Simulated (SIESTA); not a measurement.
# VO2 under changes of volume

One of the cells (12.583 Å³/atom); the others are scaled copies at fixed shape and fractional positions:

```
V O
1.0
     2.52871   -1.54375    0.00000
     2.52871    1.54375    0.00000
    -1.56319    0.00000    4.83504
V O
1 2
Direct
  0.00000 0.00000 0.00000
  0.26167 0.26167 0.79892
  0.73833 0.73833 0.20108
```

The cell comes from a database or a generator and needn't be the stable form of this composition.

| Item | Value |
| --- | --- |
| Program | SIESTA 5.4.2 |
| Functional | PBEsol |
| Potentials or basis | PseudoDojo 0.4 standard (PBEsol files) |
| Basis | DZP (energy shift 0.003 Ry; two zetas on semicore shells) |
| Grid cutoff | 800 Ry |
| Energy shift | 0.003 Ry |
| k mesh | 10 × 10 × 6 |
| Occupations | fermi-dirac, width 0.05 eV |
| Spin | collinear spin, ferromagnetic start |
| Starting moments | [2.0, 0.0, 0.0] μB |

```tsv
volume (Å³/atom)	energy over the lowest point (meV/atom)	pressure (GPa)	largest force (eV/Å)
11.596	0.00	1.6	0.810
11.843	0.92	-2.6	0.547
12.090	7.97	-6.4	0.443
12.583	38.08	-12.8	0.744
12.830	60.00	-15.5	0.964
13.077	?	?	?
```

**Question.** What does the run at 13.077 Å³/atom give?

**Answer.** Energy over the lowest point 85.86 meV/atom; pressure -17.9 GPa; largest force 1.181 eV/Å.

Worked out: A Birch-Murnaghan fit of order 3 (a polynomial in V^(-2/3)) to the other rows has its minimum at 11.68 Å³/atom with B0 = V·E''(V) = 204 GPa and B' = 4.4 at fixed shape and positions, which overstates the stiffness. It gives 85.87 meV/atom at 13.077 Å³/atom, against the run's 85.86, and -dE/dV = -18.0 GPa, against -17.9.

Energies are extrapolated to zero smearing.

Caveats: the basis of atomic orbitals isn't converged, which shifts pressures, moduli and gaps; forces of over 1 eV/Å show positions far from the minimum, so gaps and moduli don't describe the material at rest (some runs).

Timing: 6 timed runs behind this (PBEsol single point; inputs of 3 atoms) needed 66 to 78 s of wall time each (median 70 s), on one thread of AMD EPYC 9R45 (Zen 5). Launch command of the longest: `siesta VO2.fdf > VO2.out 2>&1`. The hosts were shared with other jobs.
